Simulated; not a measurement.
## SnAu₅: input and output

Input file of the program:

```yaml
crystal:
  lattice:
    - [2.52131966, 1.45568083, 4.73135636]
    - [-2.52131966, 1.45568083, 4.73135636]
    - [0.0, -2.91137157, 4.73135636]
  atoms:
    - { symbol: Au, position: [0.6693, 0.6693, 0.6693] }
    - { symbol: Au, position: [0.3307, 0.3307, 0.3307] }
    - { symbol: Sn, position: [0.0, 0.0, 0.0] }
    - { symbol: Au, position: [0.5, 0.1737, 0.8264] }
    - { symbol: Au, position: [0.8264, 0.5, 0.1737] }
    - { symbol: Au, position: [0.1737, 0.8264, 0.5] }
  symmetry: { tolerance: 0.0003 }
kpoints:
  mp_grid: { grid: [8, 8, 8], shift: [0, 0, 0] }
  band_path:
    path:
      - [0.0, 0.0, 0.0]
      - [0.5, 0.5, 0.5]
      - [0.77022716, 0.22977284, 0.5]
      - [0.5, -0.22977284, 0.22977284]
      - [0.5, 0.0, 0.0]
      - [0.0, 0.0, 0.0]
      - [0.36488642, -0.36488642, 0.0]
      - [0.63511358, 0.0, 0.36488642]
      - [0.5, 0.0, 0.5]
      - [0.0, 0.0, 0.0]
    npoints: 6
magnetization:
  spin_polarized: false
scf:
  occupations: { method: fermi_dirac, width: 0.0306 }
  lower_state_search: "off"
  max_iter: 200
hamiltonian:
  pseudopotentials: { kind: paw }
  xc: r2scan
basis:
  ecutwfc: 500
  fft_grid_basis: typed
output:
  forces: true
  stress: true
  eigenvalues: true
  bader: true
  populations: true
  elf: true
  write_potential: true
  volumetric_format: npy
  dos:
    e_range: [-12, 8]
    de: 0.05
    projected: { site_lists: { Au: [Au], Sn: [Sn] } }
  write_density: true
checkpoint:
  read: saved_state
```

Launched with:

```sh
dft run input.yaml --threads 1 --pin off --max-ram 2560MiB --backend cpu --events-out ev --progress --plain --runs-dir out
```

The saved state is an earlier solution for the same cell, perhaps on another mesh. 

Excerpt of what it printed:

```
SCF iter   1: F=-71856.0524 eV  Δρ=3.23e-3  dr2=2.07e-2  dr2_τ=1.88e-3
SCF iter   2: F=-71856.0608 eV  Δρ=1.79e-3  dr2=8.07e-3  dr2_τ=3.00e-4
SCF iter   3: F=-71856.0651 eV  Δρ=5.76e-4  dr2=9.21e-4  dr2_τ=1.84e-5
SCF iter   4: F=-71856.0654 eV  Δρ=2.12e-4  dr2=6.48e-5  dr2_τ=8.60e-6
SCF iter   5: F=-71856.0656 eV  Δρ=1.05e-4  dr2=1.14e-5  dr2_τ=1.32e-6
SCF iter   6: F=-71856.0656 eV  Δρ=1.80e-5  dr2=3.29e-7  dr2_τ=2.74e-8
SCF iter   7: F=-71856.0656 eV  Δρ=5.71e-6  dr2=2.97e-8  dr2_τ=3.27e-9
Free energy (F): -71856.0656 eV
Harris-Foulkes:  -71856.0656 eV  (|F-HF|=5.12e-9)
Internal energy: -71856.0596 eV  (E = F + TS)
E sigma→0 (E₀):  -71856.0626 eV
Entropy (-TS):   -0.0060 eV (-1.006 meV/atom)
Fermi energy:    20.0526 eV
--- Per-component energies (eV) ---
  E_band       = -1169.8758
  E_kinetic    = 3220.6120
  E_local      = -9367.8795  (includes V_loc(G=0)·N_el)
  E_nonlocal   = 345.3379
  E_hartree    = 4203.6148
  E_xc         = -1468.4283
  E_vxc        = -1643.9986  (∫ρ·V_xc dr)
  E_paw        = -52817.2030  (= ΣΔE_a)
  E_vpaw       = -2243.1553  (= ΣTr[D̂ρ^β])
  E_aug_tail   = 0.0036  (compensation charges beyond the density's cutoff)
  E_vtau       = 111.9831  (kinetic-family band-sum trace: ∫τ·v_τ [+ j·A + Jᵃ·Aᵃ] dr)
  E_ewald      = -15971.9708
  E_core_change = -0.1463  (= ΣΔE_core)
  E_smearing   = -0.0060  (= −TS)
--- Forces (eV/Å), atoms counted from 1 ---
  atom   1  Au     0.0000     0.0000     0.0480
  atom   2  Au     0.0000     0.0000    -0.0480
  atom   3  Sn     0.0000     0.0000     0.0000
  atom   4  Au     0.0780    -0.1351     0.0000
  atom   5  Au     0.0780     0.1351     0.0000
  atom   6  Au    -0.1560     0.0000     0.0000
--- Stress (GPa, compression-positive) ---
        8.5714       0.0000       0.0000
        0.0000       8.5714       0.0000
        0.0000       0.0000       9.7427
  P = ⅓ Tr σ = 8.9618 GPa (89.618 kbar)
--- Bader charges: 6 sites ---
  site symbol  charge [e]  shift [e]
     0     Au     -0.2289     0.0000
     1     Au     -0.2289     0.0000
     2     Sn      0.9236     0.0000
     3     Au     -0.1553     0.0000
     4     Au     -0.1553     0.0000
     5     Au     -0.1553     0.0000
```

Origin: a database entry at a rescaled volume.

The run behind this (6 atoms in its input) took 2.3 min on one thread (processor not recorded). The program was a development build.
